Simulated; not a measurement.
# TiNCl (Pmmn): notebook

The runs below take TiNCl through band structure, with LDA, PBE, PBEsol.

Program: an electronic-structure code. These are calculated values, not measurements. Logs are shortened: lines on timing, memory, paths and dates and some standing lists are left out, and cuts for length are marked.

## Step 1: The crystal as given

It takes space group Pmmn (No. 59, orthorhombic). Conventional cell: a = 3.258 Å, b = 3.937 Å, c = 7.803 Å, α = 90.00°, β = 90.00°, γ = 90.00°. Ti (site symmetry mm2) has 4 N at 2.01 Å as nearest neighbours. Cl (site symmetry mm2) has 2 Ti at 2.42 Å as nearest neighbours. Around N (site symmetry mm2) lie 4 Ti at 2.01 Å.

## Step 2: Band structure, LDA

Contents of input.yaml:

```yaml
crystal:
  lattice:
    - [3.258, 0.0, 0.0]
    - [0.0, 3.937, 0.0]
    - [0.0, 0.0, 7.803]
  atoms:
    - { symbol: Ti, position: [0.5, 0.0, 0.9] }
    - { symbol: Ti, position: [0.0, 0.5, 0.1] }
    - { symbol: Cl, position: [0.0, 0.0, 0.67] }
    - { symbol: Cl, position: [0.5, 0.5, 0.33] }
    - { symbol: "N", position: [0.0, 0.0, 0.05] }
    - { symbol: "N", position: [0.5, 0.5, 0.95] }
hamiltonian:
  xc: lda
  pseudopotentials: { kind: paw }
kpoints:
  mp_grid: { grid: [8, 7, 4] }
  band_path:
    path:
      - [[0.0, 0.0, 0.0], [0.5, 0.0, 0.0], [0.5, 0.5, 0.0], [0.0, 0.5, 0.0], [0.0, 0.0, 0.0], [0.0, 0.0, 0.5], [0.5, 0.0, 0.5], [0.5, 0.5, 0.5], [0.0, 0.5, 0.5], [0.0, 0.0, 0.5]]
      - [[0.0, 0.5, 0.0], [0.0, 0.5, 0.5]]
      - [[0.5, 0.0, 0.5], [0.5, 0.0, 0.0]]
      - [[0.5, 0.5, 0.0], [0.5, 0.5, 0.5]]
    npoints: 14
scf:
  occupations: { method: fermi_dirac, width: 0.05 }
  n_extra_bands: 15
output:
  forces: true
  stress: true
  eigenvalues: true
  fatbands: true
```

Potentials or basis: built-in PAW.

Started as:

```console
$ dft run input.yaml --threads 2 --pin off --max-ram 5632MiB --backend cpu --events-out ev --progress --plain --runs-dir out
```

Output:

```text
Warning: RAYON_NUM_THREADS=2 ignored (pool sized by the plan → 2); use --threads N
scf.n_extra_bands = 15 over 24 filled bands (N_el = 48.0): the run solves 39 bands
Engine: dft, x86_64-unknown-linux-gnu
Pseudopotentials: kind: paw
Pseudopotential: Ti, paw, valence charge 12, recommended cutoff 420 eV (normal), Ti.paw
Pseudopotential: Cl, paw, valence charge 7, recommended cutoff 420 eV (normal), Cl.paw
Pseudopotential: N, paw, valence charge 5, recommended cutoff 420 eV (normal), N.paw
Functional definition: SPW92
  exchange = slater_x
  correlation = pw_c
Crystal: 6 atoms, lattice volume = 100.087 Å³
Basis set: ecut = 420 eV, 1977 PW (Γ)
Bands: 39, of which v1, the nominal top of the filled ones, is band 24 counted from 1 (23 counted from 0)
Symmetry: 8 space group operations
Space group: Pmmn (ITA 59), of the structure as read, at distance tolerance 4.6e-5 Å
k-points: 60 of 224
Non-local potential: Ti, projectors of the file, l = 0: 3, l = 1: 2, l = 2: 3, l = 3: 1
Non-local potential: Cl, projectors of the file, l = 0: 2, l = 1: 2, l = 2: 2
Non-local potential: N, projectors of the file, l = 0: 2, l = 1: 2, l = 2: 1
PAW form: soft (Blöchl's): semilocal exchange-correlation on the pseudo side does not see the compensation charge
PAW frozen core: Ti, regenerated for the run's functional, and the local potential with it (the file was generated under x = pbe(κ = 0.804, μ = 0.2195149727645171), c = pbe(β = 0.06672455060314922))
PAW frozen core: Cl, regenerated for the run's functional, and the local potential with it (the file was generated under x = pbe(κ = 0.804, μ = 0.2195149727645171), c = pbe(β = 0.06672455060314922))
PAW frozen core: N, regenerated for the run's functional, and the local potential with it (the file was generated under x = pbe(κ = 0.804, μ = 0.2195149727645171), c = pbe(β = 0.06672455060314922))
PAW one-centre angular grid: Ti, 590 points (default); XC on 64 Gauss nodes
PAW one-centre angular grid: Cl, 110 points (default); XC on 64 Gauss nodes
PAW one-centre angular grid: N, 110 points (default); XC on 64 Gauss nodes
Initial density: superposition of atomic densities (neutral atoms: chi_scale 0, normalization atom), corrected by the library's trained network
Initial wavefunctions: pseudopotential atomic-orbital guess
Functional: x = slater, c = lda
SCF iter   1: F=—  HF=-7746.359425 eV  |F-HF|=—  |Δ(HF+E_count)|=         —  Δρ=9.80e-3  dr2=1.25e-1  ethr=1.77e-3  ⟨swp⟩=6.0  Hψ=10405  notcnv=0  defer=78
preconditioner: auto → Resta (q_TF=auto, 2.414 Å⁻¹)  ε∞=4.7  [insulator: Δε(μ)=0.439 eV  Ē_g=10.935 eV  σ=0.050 eV  W_gap=0.98  n_scr=20 (ndim 8)  ℏωp=21.0 eV  f_vac=0.109  D(μ)=0.02/eV (n_scr^D=0)  ε∞_Penn≈4.7]
SCF iter   2: F=—  HF=-7746.340477 eV  |F-HF|=—  |Δ(HF+E_count)|=   1.89e-2  Δρ=6.62e-3  dr2=3.77e-2  ethr=2.60e-4  ⟨swp⟩=2.0  Hψ=3405  notcnv=0  defer=362
SCF iter   3: F=—  HF=-7746.334409 eV  |F-HF|=—  |Δ(HF+E_count)|=   6.07e-3  Δρ=2.96e-3  dr2=8.01e-3  ethr=7.86e-5  ⟨swp⟩=2.5  Hψ=3521  notcnv=0  defer=362
SCF iter   4: F=—  HF=-7746.333061 eV  |F-HF|=—  |Δ(HF+E_count)|=   1.35e-3  Δρ=1.17e-3  dr2=1.45e-3  ethr=1.67e-5  ⟨swp⟩=1.3  Hψ=2127  notcnv=0  defer=362
SCF iter   5: F=—  HF=-7746.332813 eV  |F-HF|=—  |Δ(HF+E_count)|=   2.48e-4  Δρ=2.89e-4  dr2=9.84e-5  ethr=3.02e-6  ⟨swp⟩=1.5  Hψ=2314  notcnv=0  defer=362
SCF iter   6: F=—  HF=-7746.332807 eV  |F-HF|=—  |Δ(HF+E_count)|=   6.02e-6  Δρ=6.26e-5  dr2=7.00e-6  ethr=2.05e-7  ⟨swp⟩=2.2  Hψ=2828  notcnv=0  defer=362
SCF iter   7: F=—  HF=-7746.332809 eV  |F-HF|=—  |Δ(HF+E_count)|=   1.91e-6  Δρ=1.48e-5  dr2=3.20e-7  ethr=1.46e-8  ⟨swp⟩=2.0  Hψ=2896  notcnv=0  defer=362
SCF iter   8: F=-7746.332809 eV  HF=-7746.332809 eV  |F-HF|=2.58e-9  |Δ(HF+E_count)|=   2.62e-8  Δρ=4.57e-6  dr2=2.28e-8  ethr=2.08e-10  ⟨swp⟩=10.9  Hψ=9671  notcnv=0
SCF 1 converged in 8 iterations: F = -7746.332809 eV  dr2 = 2.28e-8
NSCF: frozen V_eff on 172 k-points
SCF converged after 8 iterations
Free energy (F): -7746.332809 eV
Harris-Foulkes:  -7746.332809 eV  (|F-HF|=2.58e-9)
Internal energy: -7746.332698 eV  (E = F + TS)
E sigma→0 (E₀):  -7746.332753 eV
Entropy (-TS):   -0.000111 eV (-0.018 meV/atom)
Fermi energy:    6.620785 eV
--- Per-component energies (eV) ---
  E_band       = -509.231589
  E_kinetic    = 1126.185307
  E_local      = -4984.814262  (includes V_loc(G=0)·N_el)
  E_nonlocal   = 170.880426
  E_hartree    = 2095.723417
  E_xc         = -525.173771
  E_vxc        = -639.581464  (∫ρ·V_xc dr)
  E_paw        = -3480.270330  (= ΣΔE_a)
  E_vpaw       = -373.351692  (= ΣTr[D̂ρ^β])
  E_aug_tail   = 0.000663  (compensation charges beyond the density's cutoff)
  E_ewald      = -2150.057120
  E_core_change = 1.192972  (= ΣΔE_core)
  E_smearing   = -0.000111  (= −TS)
  E_closure    = -0.000000  (closes the sum)
  Σ components = -7746.332809   (vs F -7746.332809, Δ=0.00e0)
--- Forces (eV/Å), atoms counted from 1 ---
  atom   1  Ti    -0.00000000     0.00000000     0.80376754
  atom   2  Ti     0.00000000     0.00000000    -0.80376754
  atom   3  Cl    -0.00000000     0.00000000     0.02692074
  atom   4  Cl     0.00000000     0.00000000    -0.02692074
  atom   5  N     -0.00000000     0.00000000    -0.32773468
  atom   6  N      0.00000000     0.00000000     0.32773468
  max |Σ_I F_I| component: 2.22e-16 eV/Å
--- Stress (GPa, compression-positive) ---
       -6.028529       0.000000      -0.000000
        0.000000      -5.981978      -0.000000
       -0.000000      -0.000000      -3.361614
  P = ⅓ Tr σ = -5.1240 GPa (-51.240 kbar)
--- Band table (eV; the first three rows and the last of 60) ---
  k-point 0: bands = ["-50.3695", "-50.2972", "-27.0410", "-27.0151", "-26.9003", "-26.8876", "-26.7666", "-26.7514", "-8.9967", "-8.4389", "-7.6653", "-6.6128", "1.3541", "1.9418", "1.9785", "2.3637", "3.3445", "3.6662", "3.7021", "3.9896", "4.3542", "4.6192", "5.5123", "6.3555", "6.8862", "7.9849", "8.4719", "8.4767", "8.5753", "9.1928", "10.6210", "10.8005", "10.9113", "11.2776", "12.4900", "13.3199", "15.3761", "15.5757", "17.1360"]
  k-point 1: bands = ["-50.3695", "-50.2972", "-27.0410", "-27.0151", "-26.9003", "-26.8876", "-26.7666", "-26.7514", "-8.9412", "-8.5426", "-7.6118", "-6.6146", "1.1704", "1.9419", "2.2682", "2.3685", "3.3100", "3.6663", "3.7025", "4.0332", "4.4123", "4.4309", "5.4558", "6.3552", "6.8863", "7.9792", "8.4177", "8.4679", "8.5752", "9.2417", "10.7504", "10.8512", "10.9384", "11.2405", "12.6673", "13.3003", "15.0601", "15.7949", "16.4918"]
  k-point 2: bands = ["-50.3695", "-50.2972", "-27.0410", "-27.0151", "-26.9003", "-26.8876", "-26.7666", "-26.7514", "-8.8399", "-8.6852", "-7.5650", "-6.6164", "1.0504", "1.9423", "2.3736", "2.5110", "3.2780", "3.6376", "3.8219", "4.0699", "4.1070", "4.5123", "5.3921", "6.3553", "6.8864", "7.9735", "8.3690", "8.4631", "8.5750", "9.2851", "10.8869", "10.9148", "10.9449", "11.1905", "12.9847", "13.1786", "14.8908", "15.6772", "16.2585"]
  k-point 59: bands = ["-50.3192", "-50.3192", "-27.1285", "-27.1285", "-26.9311", "-26.9311", "-26.7889", "-26.7889", "-8.0354", "-8.0354", "-6.4217", "-6.4217", "0.7955", "0.7955", "1.9053", "1.9053", "2.8563", "2.8563", "3.1005", "3.1005", "3.9506", "3.9506", "4.3821", "4.3821", "8.2885", "8.2885", "8.3925", "8.3925", "9.2095", "9.2095", "10.4586", "10.4586", "12.2543", "12.2543", "14.0253", "14.0253", "15.2386", "15.2386", "17.1001"]
```

Wall time 44 s (2 threads of Intel Xeon at 2.50GHz (Skylake/Cascade Lake), shared host); peak memory 0.57 GiB.

Results:

| Property | Result |
| --- | --- |
| Free energy | -7746.3328 eV |
| Pressure | -5.1 GPa |
| Largest force | 0.804 eV/Å |
| Band gap on the k mesh | 0.53 eV, direct |
| Band gap along the path | 0.53 eV, direct |

Forces on the atoms (eV/Å):
```
Ti   0.000  0.000  0.804
Ti   0.000  0.000 -0.804
Cl   0.000  0.000  0.027
Cl   0.000  0.000 -0.027
N    0.000  0.000 -0.328
N    0.000  0.000  0.328
```

Levels at the corners of the path, in eV from the valence-band top:
```
point  band 20  band 21  band 22  band 23  band 24  band 25  band 26  band 27  band 28  band 29
    Γ    -2.37    -2.00    -1.74    -0.84     0.00     0.53     1.63     2.12     2.12     2.22
    X    -2.98    -1.78    -1.78    -1.24    -1.24     1.94     1.94     2.02     2.02     2.26
    S    -3.18    -2.38    -2.38    -2.24    -2.24     1.93     1.93     2.11     2.11     2.97
    Y    -2.91    -2.18    -2.18    -1.79    -1.79     1.36     1.36     2.23     2.23     3.10
    Γ    -2.37    -2.00    -1.74    -0.84     0.00     0.53     1.63     2.12     2.12     2.22
    Z    -2.29    -2.25    -1.84    -0.96     0.00     0.53     1.62     2.01     2.11     2.22
    U    -3.11    -1.78    -1.78    -1.27    -1.27     1.90     1.90     2.00     2.00     2.28
    R    -3.28    -2.45    -2.45    -2.07    -2.07     1.95     1.95     2.07     2.07     2.90
    T    -3.80    -1.79    -1.79    -1.53    -1.53     1.35     1.35     2.23     2.23     3.00
    Z    -2.29    -2.25    -1.84    -0.96     0.00     0.53     1.62     2.01     2.11     2.22
    Y    -2.91    -2.18    -2.18    -1.79    -1.79     1.36     1.36     2.23     2.23     3.10
    T    -3.80    -1.79    -1.79    -1.53    -1.53     1.35     1.35     2.23     2.23     3.00
    U    -3.11    -1.78    -1.78    -1.27    -1.27     1.90     1.90     2.00     2.00     2.28
    X    -2.98    -1.78    -1.78    -1.24    -1.24     1.94     1.94     2.02     2.02     2.26
    S    -3.18    -2.38    -2.38    -2.24    -2.24     1.93     1.93     2.11     2.11     2.97
    R    -3.28    -2.45    -2.45    -2.07    -2.07     1.95     1.95     2.07     2.07     2.90
```

Caveat: the PAW data sets come from PBE, with cores solved anew for the run's functional, which leaves a small shift of forces and pressure.

## Step 3: Band structure, PBE

input.yaml, as its differences from that of step 2:

```diff
@@ -13,3 +13,3 @@
 hamiltonian:
-  xc: lda
+  xc: pbe
   pseudopotentials: { kind: paw }
@@ -31,2 +31,2 @@
   eigenvalues: true
-  fatbands: true
+  fatbands: false
```

Potentials or basis: built-in PAW.

Started as:

```console
$ dft run input.yaml --threads 2 --pin off --max-ram 5632MiB --backend cpu --events-out ev --progress --plain --runs-dir out
```

It took 32 s on 2 threads of Intel Xeon at 2.50GHz (Skylake/Cascade Lake), shared host; peak memory 0.58 GiB.

Results (log left out):

```yaml
Free_energy: -7935.5906 eV
Pressure: 2.4 GPa
Largest_force: 0.521 eV/Å
Band_gap_on_the_k_mesh: 0.61 eV, direct
Band_gap_along_the_path: 0.61 eV, direct
```

Forces on the atoms (eV/Å):
```
Ti   0.000  0.000  0.521
Ti   0.000  0.000 -0.521
Cl   0.000  0.000 -0.387
Cl   0.000  0.000  0.387
N    0.000  0.000 -0.050
N    0.000  0.000  0.050
```

Stress tensor (GPa, compression positive):
```
2.22 0.00 0.00
0.00 1.53 0.00
0.00 0.00 3.59
```

Levels at the corners of the path, in eV from the valence-band top:
```tsv
point	band 21	band 22	band 23	band 24	band 25	band 26	band 27	band 28
Γ	-2.05	-1.77	-0.89	0.00	0.61	1.68	2.17	2.21
X	-1.84	-1.84	-1.24	-1.24	1.99	1.99	2.10	2.10
S	-2.37	-2.37	-2.26	-2.26	1.98	1.98	2.15	2.15
Y	-2.17	-2.17	-1.84	-1.84	1.42	1.42	2.28	2.28
Γ	-2.05	-1.77	-0.89	0.00	0.61	1.68	2.17	2.21
Z	-2.26	-1.90	-1.00	0.00	0.61	1.67	2.08	2.20
U	-1.84	-1.84	-1.27	-1.27	1.95	1.95	2.08	2.08
R	-2.42	-2.42	-2.10	-2.10	2.00	2.00	2.12	2.12
T	-1.83	-1.83	-1.56	-1.56	1.41	1.41	2.27	2.27
Z	-2.26	-1.90	-1.00	0.00	0.61	1.67	2.08	2.20
Y	-2.17	-2.17	-1.84	-1.84	1.42	1.42	2.28	2.28
T	-1.83	-1.83	-1.56	-1.56	1.41	1.41	2.27	2.27
U	-1.84	-1.84	-1.27	-1.27	1.95	1.95	2.08	2.08
X	-1.84	-1.84	-1.24	-1.24	1.99	1.99	2.10	2.10
S	-2.37	-2.37	-2.26	-2.26	1.98	1.98	2.15	2.15
R	-2.42	-2.42	-2.10	-2.10	2.00	2.00	2.12	2.12
```

Expect the measured gap to be larger: semilocal functionals such as PBE lack the derivative discontinuity.

## Step 4: Band structure, PBEsol

input.yaml, as its differences from that of step 3:

```diff
@@ -13,3 +13,3 @@
 hamiltonian:
-  xc: pbe
+  xc: pbesol
   pseudopotentials: { kind: paw }
```

Started as:

```console
$ dft run input.yaml --threads 2 --pin off --max-ram 5632MiB --backend cpu --events-out ev --progress --plain --runs-dir out
```

It took 35 s on 2 threads of Intel Xeon at 2.50GHz (Skylake/Cascade Lake), shared host; peak memory 0.58 GiB.

The run converged. Its results:

* Free energy: -7836.1458 eV
* Pressure: -1.6 GPa
* Largest force: 0.675 eV/Å
* Band gap on the k mesh: 0.56 eV, direct
* Band gap along the path: 0.56 eV, direct

Forces on the atoms (eV/Å):
```
Ti   0.000  0.000  0.675
Ti   0.000  0.000 -0.675
Cl   0.000  0.000 -0.134
Cl   0.000  0.000  0.134
N    0.000  0.000 -0.176
N    0.000  0.000  0.176
```

Stress tensor (GPa, compression positive):
```
-2.34  0.00  0.00
 0.00 -2.44  0.00
 0.00  0.00 -0.12
```

Levels at the corners of the path, in eV from the valence-band top:
| point | band 22 | band 23 | band 24 | band 25 | band 26 | band 27 |
| --- | --- | --- | --- | --- | --- | --- |
| Γ | -1.77 | -0.87 | 0.00 | 0.56 | 1.66 | 2.15 |
| X | -1.83 | -1.26 | -1.26 | 1.97 | 1.97 | 2.06 |
| S | -2.40 | -2.27 | -2.27 | 1.96 | 1.96 | 2.14 |
| Y | -2.19 | -1.83 | -1.83 | 1.39 | 1.39 | 2.27 |
| Γ | -1.77 | -0.87 | 0.00 | 0.56 | 1.66 | 2.15 |
| Z | -1.89 | -0.99 | 0.00 | 0.56 | 1.65 | 2.05 |
| U | -1.83 | -1.28 | -1.28 | 1.93 | 1.93 | 2.05 |
| R | -2.46 | -2.11 | -2.11 | 1.99 | 1.99 | 2.10 |
| T | -1.83 | -1.56 | -1.56 | 1.39 | 1.39 | 2.26 |
| Z | -1.89 | -0.99 | 0.00 | 0.56 | 1.65 | 2.05 |
| Y | -2.19 | -1.83 | -1.83 | 1.39 | 1.39 | 2.27 |
| T | -1.83 | -1.56 | -1.56 | 1.39 | 1.39 | 2.26 |
| U | -1.83 | -1.28 | -1.28 | 1.93 | 1.93 | 2.05 |
| X | -1.83 | -1.26 | -1.26 | 1.97 | 1.97 | 2.06 |
| S | -2.40 | -2.27 | -2.27 | 1.96 | 1.96 | 2.14 |
| R | -2.46 | -2.11 | -2.11 | 1.99 | 1.99 | 2.10 |

Caveat: the PAW data sets come from PBE, with cores solved anew for the run's functional, which leaves a small shift of forces and pressure.

## Step 5: Summary

| level | gap on the mesh (eV) | pressure (GPa) | largest force (eV/Å) |
| --- | --- | --- | --- |
| LDA | 0.53 | -5.1 | 0.80 |
| PBE | 0.61 | 2.4 | 0.52 |
| PBEsol | 0.56 | -1.6 | 0.68 |

Alike in all rows: task band structure; potentials or basis built-in PAW; no spin polarisation; cell as given; k mesh 8 × 7 × 4; cutoff (eV) 420; smearing fermi-dirac 0.05 eV.

On the cell as given the gap runs from 0.53 eV (LDA) to 0.61 eV (PBE). The pressure there spans -5.1 GPa (LDA) to 2.4 GPa (PBE); a positive pressure means that this level wants a larger cell, a negative one a smaller.

Caveats: the PAW data sets come from PBE, with cores solved anew for the run's functional, which leaves a small shift of forces and pressure (some runs).

Total energies depend on the potentials used, so only differences within one code and one set of settings carry meaning.
